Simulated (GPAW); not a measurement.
# CsAu (Pm-3m) in GPAW: a series of runs

One crystal, CsAu, is run at these levels: PBEsol, LDA; tasks: band structure, equation of state.

Program: GPAW 26.7.0. These are calculated values, not measurements. Logs are shortened: lines on timing, memory, paths and dates and some standing lists are left out, and cuts for length are marked. The log counts tension as positive stress, the text compression.

### 1 Starting point

It takes space group Pm-3m (No. 221, cubic). Conventional cell: a = 4.258 Å, b = 4.258 Å, c = 4.258 Å, α = 90.00°, β = 90.00°, γ = 90.00°. Around Au (site symmetry m-3m) lie 8 Cs at 3.69 Å. Cs (site symmetry m-3m) has 8 Au at 3.69 Å as nearest neighbours.

### 2 Band structure, PBEsol

The input, run.py:

```python
from ase import Atoms
from ase.dft.bandgap import bandgap
from ase.io import write
from ase.units import GPa
from gpaw import GPAW, PW, setup_paths

setup_paths.insert(0, '.')

atoms = Atoms(['Au', 'Cs'],
              cell=[[4.258, 0.0, 0.0],
                    [0.0, 4.258, 0.0],
                    [0.0, 0.0, 4.258]],
              scaled_positions=[[0.0, 0.0, 0.0],
                                [0.5, 0.5, 0.5]],
              pbc=True)

calc = GPAW(mode=PW(600),
            xc='PBEsol',
            kpts={'size': (6, 6, 6), 'gamma': True},
            occupations={'name': 'fermi-dirac', 'width': 0.05},
            nbands=20,
            convergence={'density': 1e-05, 'energy': 1e-05},
            maxiter=150,
            txt='gpaw.txt')
atoms.calc = calc
energy = atoms.get_potential_energy()
forces = atoms.get_forces()
stress = atoms.get_stress()
calc.write('gs.gpw')
write('result.traj', atoms)
print(f'Energy: {energy:.6f} eV')
print('Forces (eV/A):')
print(forces.round(4))
print('Stress (GPa):', (stress / GPa).round(3))
print('Fermi level:', round(calc.get_fermi_level(), 4), 'eV')
print(f'Gap: {bandgap(calc)[0]:.4f} eV, direct: {bandgap(calc, direct=True)[0]:.4f} eV')

path = atoms.cell.bandpath('GXMGRX,MR', npoints=100, eps=1e-4)
bs_calc = calc.fixed_density(kpts=path, symmetry='off', nbands=35,
                             convergence={'bands': 'CBM+6.0', 'eigenstates': 1e-6}, txt='bands.txt')
bs = bs_calc.band_structure()
bs.write('bs.json')
print(f'Gap on the path: {bandgap(bs_calc)[0]:.4f} eV')
```

Potentials or basis: PAW data sets generated in the run's folder for this functional, pw.

Command:

```console
$ gpaw-setup -f PBEsol Au Cs
$ OMP_NUM_THREADS=1 python run.py
```

gpaw.txt:

```text
__  _  _
 | _ |_)|_||  |
 |__||  | ||/\| - 26.7.0

Input parameters:
  mode=PW(ecut=600.0),
  convergence={'density': 1e-05, 'energy': 1e-05},
  kpts=MonkhorstPack(size=(6, 6, 6), gamma=True),
  maxiter=150,
  nbands=20,
  occupations=Occupations(name='fermi-dirac', width=0.05),
  xc=XC(name='PBEsol')

Diagonalizing LCAO Hamiltonian
Converting LCAO to pw mode
    .---------.
   /|         |
  / |         |
 *  |         |
 |  |  Cs     |
 |  .---------.
 | /         /
 |/         /
 Au--------*

Atoms  # Å, Bohr magnetons
|   | symbol |        x |        y |        z |    initial magnetic moments |
|---|--------|----------|----------|----------|-----------------------------|
| 0 |     Au | 0.000000 | 0.000000 | 0.000000 | ( 0.0000,  0.0000,  0.0000) |
| 1 |     Cs | 2.129000 | 2.129000 | 2.129000 | ( 0.0000,  0.0000,  0.0000) |

Unit cell  # Å
| periodic |        x |        y |        z |  lengths |    angles |
|----------|----------|----------|----------|----------|-----------|
|      yes | 4.258000 | 0.000000 | 0.000000 | 4.258000 | 90.000000 |
|      yes | 0.000000 | 4.258000 | 0.000000 | 4.258000 | 90.000000 |
|      yes | 0.000000 | 0.000000 | 4.258000 | 4.258000 | 90.000000 |

Number of symmetries: 48
Symmetry operations  # r_c * U_cc + t_c -> r_c
|    | kind |            matrix            |
|----|------|------------------------------|
|  0 |  E   |  1, 0, 0,  0, 1, 0,  0, 0, 1 |
|  1 |  σ   |  1, 0, 0,  0, 1, 0,  0, 0,-1 |
|  2 |  σ   |  1, 0, 0,  0, 0, 1,  0, 1, 0 |
|  3 |  C4  |  1, 0, 0,  0, 0, 1,  0,-1, 0 |
|  4 |  C4  |  1, 0, 0,  0, 0,-1,  0, 1, 0 |
|  5 |  σ   |  1, 0, 0,  0, 0,-1,  0,-1, 0 |
|  6 |  σ   |  1, 0, 0,  0,-1, 0,  0, 0, 1 |
|  7 |  C2  |  1, 0, 0,  0,-1, 0,  0, 0,-1 |
|  8 |  σ   |  0, 1, 0,  1, 0, 0,  0, 0, 1 |
|  9 |  C2  |  0, 1, 0,  1, 0, 0,  0, 0,-1 |
| 10 |  C3  |  0, 1, 0,  0, 0, 1,  1, 0, 0 |
| 11 |  S6  |  0, 1, 0,  0, 0, 1, -1, 0, 0 |
| 12 |  S6  |  0, 1, 0,  0, 0,-1,  1, 0, 0 |
| 13 |  C3  |  0, 1, 0,  0, 0,-1, -1, 0, 0 |
| 14 |  C4  |  0, 1, 0, -1, 0, 0,  0, 0, 1 |
| 15 |  S4  |  0, 1, 0, -1, 0, 0,  0, 0,-1 |
| 16 |  C3  |  0, 0, 1,  1, 0, 0,  0, 1, 0 |
| 17 |  S6  |  0, 0, 1,  1, 0, 0,  0,-1, 0 |
| 18 |  σ   |  0, 0, 1,  0, 1, 0,  1, 0, 0 |
| 19 |  C4  |  0, 0, 1,  0, 1, 0, -1, 0, 0 |
| 20 |  C2  |  0, 0, 1,  0,-1, 0,  1, 0, 0 |
| 21 |  S4  |  0, 0, 1,  0,-1, 0, -1, 0, 0 |
| 22 |  S6  |  0, 0, 1, -1, 0, 0,  0, 1, 0 |
| 23 |  C3  |  0, 0, 1, -1, 0, 0,  0,-1, 0 |
| 24 |  S6  |  0, 0,-1,  1, 0, 0,  0, 1, 0 |
| 25 |  C3  |  0, 0,-1,  1, 0, 0,  0,-1, 0 |
| 26 |  C4  |  0, 0,-1,  0, 1, 0,  1, 0, 0 |
| 27 |  σ   |  0, 0,-1,  0, 1, 0, -1, 0, 0 |
| 28 |  S4  |  0, 0,-1,  0,-1, 0,  1, 0, 0 |
| 29 |  C2  |  0, 0,-1,  0,-1, 0, -1, 0, 0 |
| 30 |  C3  |  0, 0,-1, -1, 0, 0,  0, 1, 0 |
| 31 |  S6  |  0, 0,-1, -1, 0, 0,  0,-1, 0 |
| 32 |  C4  |  0,-1, 0,  1, 0, 0,  0, 0, 1 |
| 33 |  S4  |  0,-1, 0,  1, 0, 0,  0, 0,-1 |
| 34 |  S6  |  0,-1, 0,  0, 0, 1,  1, 0, 0 |
| 35 |  C3  |  0,-1, 0,  0, 0, 1, -1, 0, 0 |
| 36 |  C3  |  0,-1, 0,  0, 0,-1,  1, 0, 0 |
| 37 |  S6  |  0,-1, 0,  0, 0,-1, -1, 0, 0 |
| 38 |  σ   |  0,-1, 0, -1, 0, 0,  0, 0, 1 |
| 39 |  C2  |  0,-1, 0, -1, 0, 0,  0, 0,-1 |
| 40 |  σ   | -1, 0, 0,  0, 1, 0,  0, 0, 1 |
| 41 |  C2  | -1, 0, 0,  0, 1, 0,  0, 0,-1 |
| 42 |  C2  | -1, 0, 0,  0, 0, 1,  0, 1, 0 |
| 43 |  S4  | -1, 0, 0,  0, 0, 1,  0,-1, 0 |
| 44 |  S4  | -1, 0, 0,  0, 0,-1,  0, 1, 0 |
| 45 |  C2  | -1, 0, 0,  0, 0,-1,  0,-1, 0 |
| 46 |  C2  | -1, 0, 0,  0,-1, 0,  0, 0, 1 |
| 47 |  i   | -1, 0, 0,  0,-1, 0,  0, 0,-1 |

BZ-sampling:
  Number of BZ points: 216
  Number of IBZ points: 20

  Monkhorst-Pack size: [6, 6, 6]
  Monkhorst-Pack shift: [0.08333333333333333, 0.08333333333333333, 0.08333333333333333]

K-points  # in reciprocal-cell coordinates
|     |                                coordinates |     weight |
|-----|--------------------------------------------|------------|
|   0 | (  0.00000000,   0.00000000,   0.00000000) | 0.00462963 |
|   1 | (  0.16666667,   0.00000000,   0.00000000) | 0.02777778 |
|   2 | (  0.16666667,   0.16666667,   0.00000000) | 0.05555556 |
|   3 | (  0.16666667,   0.16666667,   0.16666667) | 0.03703704 |
|   4 | (  0.33333333,   0.00000000,   0.00000000) | 0.02777778 |
|   5 | (  0.33333333,   0.16666667,   0.00000000) | 0.11111111 |
|   6 | (  0.33333333,   0.16666667,   0.16666667) | 0.11111111 |
|   7 | (  0.33333333,   0.33333333,   0.00000000) | 0.05555556 |
|   8 | (  0.33333333,   0.33333333,   0.16666667) | 0.11111111 |
|   9 | (  0.33333333,   0.33333333,   0.33333333) | 0.03703704 |
| ... |                                            |            |
|  19 | (  0.50000000,   0.50000000,   0.50000000) | 0.00462963 |

Plane wave coefficients: 2601
Cutoff: 600.0 eV

Spin-components: 1 (collinear spins)
Bands:           20
Projectors:      11
Spin-degeneracy: 2
Datatype:        complex128

Parallelization:
  kpt:    1
  domain: 1
  band:   1

Density:
  Valence electrons: 20.0
  Components: 1
  Grid points: [25 25 25]
  Charge: 0.0  # |e|

Potential:
  Grid points: [25 25 25]

species:
  Au:
    name:    Gold
    Z:       79.0
    valence: 11
    core:    68
    charge:  0.0  # [|e|]
    compensation charges:
      type: gauss
      rc: 0.42  # [Å]
      lmax: 2
    cutoffs:
      filter: 2.33  # [Å]
      core: 2.81  # [Å]
    projectors
    | kind |    occ | energy [eV] | rcut [Å] |
    |------|--------|-------------|----------|
    |   6s |  1.000 |      -5.766 |    1.323 |
    |   6p |  0.000 |      -0.708 |    1.323 |
    |   5d | 10.000 |      -6.915 |    1.323 |
    |    s |        |      21.446 |    1.323 |
    |    p |        |      26.504 |    1.323 |
    |    d |        |      20.296 |    1.323 |

    Using partial waves for Au as LCAO basis

  Cs:
    name:    Caesium
    Z:       55.0
    valence: 9
    core:    46
    charge:  0.0  # [|e|]
    compensation charges:
      type: gauss
      rc: 0.33  # [Å]
      lmax: 2
    cutoffs:
      filter: 2.06  # [Å]
      core: 2.51  # [Å]
    projectors
    | kind |    occ | energy [eV] | rcut [Å] |
    |------|--------|-------------|----------|
    |   5s |  2.000 |     -26.762 |    1.164 |
    |   6s |  1.000 |      -2.083 |    1.164 |
    |   5p |  6.000 |     -13.550 |    1.058 |
    |    p |        |      13.661 |    1.058 |
    |    d |        |       0.000 |    1.058 |

    Using partial waves for Cs as LCAO basis

Reference energy: -728170.725175  # eV

eigensolver:
  PPCG
  Converge bands: occupied
  niter=2

density mixing:
  MSR1-Mixer
  Pratt-step length: 0.05
  Maximum mixing coefficient: 0.75
  Old densities: 10
  SVD Regularization: 0.005
  Good broyden scale: 1.0
  Trust region scale: 1.0
  Backstep threshold: 4.0
  History deletion threshold: 6.0
  Fourier metric: weight=20.0, sigma=0.015

occupation numbers:
  Fermi-Dirac:
    width: 0.0500  # eV

poisson solver:
  ecut: 4800.0  # eV

xc functional:
  name: PBEsol with 2 nearest neighbor stencil

convergence criteria:
- Maximum integral of absolute [dens]ity change: 1e-05 electrons / valence electron
- Maximum [total energy] change in last 3 cyles: 1e-05 eV / valence electron
- Maximum integral of absolute [eigenst]ate change: 4e-08 eV^2 / valence electron
maximum number of iterations: 150

SCF iterations
|iter     | |      energy | eigst |  dens |
|---------|-|-------------|-------|-------|
|iter:   1| |   -5.485722 | -0.40 |       |
|iter:   2| |   -5.428668 | -2.74 | -1.20 |
|iter:   3| |   -5.124008 | -1.97 | -1.24 |
|iter:   4| |   -5.116292 | -3.53 | -1.96 |
|iter:   5| |   -5.115547 | -4.17 | -2.23 |
|iter:   6| |   -5.115528 | -4.71 | -2.66 |
|iter:   7| |   -5.115538c| -6.04 | -3.36 |
|iter:   8| |   -5.115540c| -7.06 | -3.91 |
|iter:   9| |   -5.115540c| -7.49c| -4.76 |
|iter:  10| |   -5.115540c| -8.28c| -5.38c|

Converged in 10 steps
Energy contributions relative to reference atoms: (reference = -728170.725175)

Energy contributions:
  Kinetic:          -9.408831
  Coulomb:           8.011714
  Zero:              0.079108
  External:          0.000000
  Xc:               -3.797528
  Entropy:          -0.000004
  Spinorbit:         0.000000
  ----------------------------
  Free energy:      -5.115541
  Extrapolated:     -5.115540

dipole moment: (-14.750395, -14.750395, -14.750395)  # |e|*Ang

Fermi level: 4.655
Eigenvalues  # (at kpt = [0.000, 0.000, 0.000])
| band index |      eig [eV] | occ [0-2] |
|------------|---------------|-----------|
|          0 |       -17.187 |     2.000 |
|        ... |               |           |
|          2 |        -3.754 |     2.000 |
|          3 |        -3.754 |     2.000 |
|          4 |         1.157 |     2.000 |
|          5 |         1.696 |     2.000 |
|          6 |         1.696 |     2.000 |
|          7 |         2.116 |     2.000 |
[... 8 lines left out ...]
|         16 |        12.481 |     0.000 |
|         17 |        12.481 |     0.000 |
|        ... |               |           |
|         19 |        16.290 |     0.000 |

Gap: 0.829 eV
Transition (v -> c):
  (s=0, k=19, n=9, [0.50, 0.50, 0.50]) -> (s=0, k=10, n=10, [0.50, 0.00, 0.00])
Direct/indirect transitions are different
Direct gap: 1.464 eV
Transition at: (s=0, k=19, n=9, [0.50, 0.50, 0.50])

Forces  # eV/Ang
|       x |        y |        z |
|---------|----------|----------|
| 0.00000 | -0.00000 |  0.00000 |  # Au   0
| 0.00000 |  0.00000 | -0.00000 |  # Cs   1

Stress tensor  # eV/Ang^3
|         x |         y |        z |
|-----------|-----------|----------|
|  0.004575 | -0.000000 | 0.000000 |
| -0.000000 |  0.004575 | 0.000000 |
|  0.000000 |  0.000000 | 0.004575 |

# Writing to gs.gpw (mode='')
```

Run time: 2.3 min. Hardware: 1 thread of Intel Xeon at 2.50GHz (Skylake/Cascade Lake), shared host; peak memory 0.39 GiB.

Results:

```yaml
Free_energy: -5.1155 eV
Pressure: -0.7 GPa
Band_gap_on_the_k_mesh: 0.83 eV, indirect (least direct gap 1.46 eV)
Band_gap_along_the_path: 0.83 eV, indirect (least direct gap 1.46 eV)
```

Levels at the corners of the path, in eV from the valence-band top:
```csv
point,band 6,band 7,band 8,band 9,band 10,band 11,band 12,band 13,band 14,band 15
Γ,-2.57,-2.57,-2.15,-2.15,-2.15,3.94,3.94,6.49,6.49,6.49
X,-2.18,-2.13,-2.13,-2.12,-0.92,0.83,3.93,4.41,4.41,8.07
M,-2.46,-2.32,-2.32,-1.93,-1.19,3.45,3.45,4.38,6.70,6.70
Γ,-2.57,-2.57,-2.15,-2.15,-2.15,3.94,3.94,6.49,6.49,6.49
R,-2.13,-2.13,-1.92,-1.92,0.00,1.46,1.46,1.46,9.02,9.02
X,-2.18,-2.13,-2.13,-2.12,-0.92,0.83,3.93,4.41,4.41,8.07
M,-2.46,-2.32,-2.32,-1.93,-1.19,3.45,3.45,4.38,6.70,6.70
R,-2.13,-2.13,-1.92,-1.92,0.00,1.46,1.46,1.46,9.02,9.02
```

Caveat: with these Cu and Au data sets, volumes or pressures lay over 1.5 % or 2 GPa off other programs in two to four cells of ten; spin-orbit coupling is left out, which moves the levels of the heavy elements. A hybrid or GW would open this gap; PBEsol tends to underestimate it.

[end of part 1 of 2]
